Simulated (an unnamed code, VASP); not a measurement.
**One calculation of Ag, two programs**

```
Ag
1.0
     0.00000    2.04275    2.04275
     2.04275    0.00000    2.04275
     2.04275    2.04275    0.00000
Ag
1
Direct
  0.00000 0.00000 0.00000
```

Alike in both runs: task relaxation of cell and atoms; functional B3LYP; k mesh 6 × 6 × 6; occupations fermi-dirac, width 0.05 eV; no spin polarisation.

|  | VASP | unnamed code |
| --- | --- | --- |
| version | VASP 6.6.1 | unnamed code |
| potentials or method | VASP PAW PBE potentials, release 64 (Ag) | unnamed-code PAW |
| plane-wave cutoff (eV) | 600 | 420 |
| valence electrons in the cell | 11 | 19 |

```tsv
	VASP	unnamed code	unnamed code less VASP
gap on the k mesh at the Fermi level, each at its own relaxed structure (eV)	none	none	-
relaxed volume (Å³/atom)	19.28	19.27	-0.017
relaxed cell length with the largest relative difference (Å)	3.010	3.009	-0.0009
energy change over the relaxation (meV/atom)	-77	-72	+4.3
```

A gap of «none» marks a metal or a gap that the smearing closes. The two sets of potentials don't hold the same shells in valence.

Caveats: the k mesh is coarse (spacing up to 0.44 Å⁻¹), so the values aren't converged, least of all with exact exchange; the volume moved by +13 % from the deposited cell, more than functionals usually miss; the PAW data sets were made with another functional, which shifts forces and pressure a little (VASP); the plane-wave basis is chosen anew once the cell has moved, so the energies of steps on either side of that aren't comparable (unnamed code); the PAW data sets come from PBE, with cores solved anew for the run's functional, which leaves a small shift of forces and pressure (unnamed code). Zero-point motion and thermal expansion aren't in these numbers.

Run times:

- unnamed code: 35 s of wall time on 2 threads of an Arm Neoverse V1, started by `dft run input.yaml --threads 2 --pin off --max-ram 5632MiB --backend cpu --events-out ev --progress --plain --runs-dir out`.

Each run was timed once on a shared host, so it is rough. The unnamed code's time covers its whole relaxation, of 7 steps. The unnamed code was a development build. These times show the scale of the cost.
